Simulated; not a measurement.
The calculation used DFT PBE, scalar-relativistic, plane waves, PAW. All cells share a 420 eV cutoff and Γ-centred k meshes spaced at most about 0.3 Å⁻¹ (about 0.25 or finer for metals, 2π included). No spin polarisation.

All energies are static (0 K, no zero-point motion).

Two relaxed structures of ZnIn2Te4:

A.

```yaml
crystal:
  lattice:
    - [2.13455, 1.23238, 13.06980]
    - [-2.13455, 1.23238, 13.06980]
    - [0.00000, -2.46477, 13.06980]
  atoms:
    - { symbol: Zn, position: [0.00000, 0.00000, 0.00000] }
    - { symbol: In, position: [0.57539, 0.57539, 0.57539] }
    - { symbol: In, position: [0.42461, 0.42461, 0.42461] }
    - { symbol: Te, position: [0.86906, 0.86906, 0.86906] }
    - { symbol: Te, position: [0.70659, 0.70659, 0.70659] }
    - { symbol: Te, position: [0.29341, 0.29341, 0.29341] }
    - { symbol: Te, position: [0.13095, 0.13095, 0.13095] }
```

B.

```yaml
crystal:
  lattice:
    - [-3.15392, 3.15392, 6.22115]
    - [3.15392, -3.15392, 6.22115]
    - [3.15392, 3.15392, -6.22115]
  atoms:
    - { symbol: Zn, position: [0.00000, 0.00000, 0.00000] }
    - { symbol: In, position: [0.25000, 0.75000, 0.50000] }
    - { symbol: In, position: [0.75000, 0.25000, 0.50000] }
    - { symbol: Te, position: [0.37007, 0.84552, 0.00000] }
    - { symbol: Te, position: [0.84552, 0.37007, 0.00000] }
    - { symbol: Te, position: [0.15448, 0.15448, 0.52455] }
    - { symbol: Te, position: [0.62993, 0.62993, 0.47545] }
```

Task: Which would you expect to be lower, and how large is the difference?

Result: B is lower, by 160 meV/atom. A has space group R-3m (No. 166), 29.5 Å³/atom and no gap on its mesh; B has space group I-42m (No. 121), 35.4 Å³/atom and a gap of 0.62 eV. Counting Te atoms around In and Zn (those within 1.25 times the shortest such distance or 1.15 times the sum of covalent radii; a plus sign parts nearer from farther groups), A has Zn 6, In 3+3 and B has Zn 4, In 4. Both come from invented guesses. The lowest form computed isn't among them: it has space group I-4 (No. 82), 35.2 Å³/atom, is reached from a cell as deposited in COD and lies 2 meV/atom below the best shown.

Weakly bound directions are ill-defined at this level, which has no dispersion term (R-3m), and this can change margins and order among such cells. Spin–orbit coupling, which can matter for Te, is left out. Kohn–Sham gaps at this level usually fall short of measured ones. The missing spin–orbit coupling can work the other way here. Cells relaxed within their symmetry can be saddle points. Some candidate types were left out of the draw beforehand, so a known form may be missing.
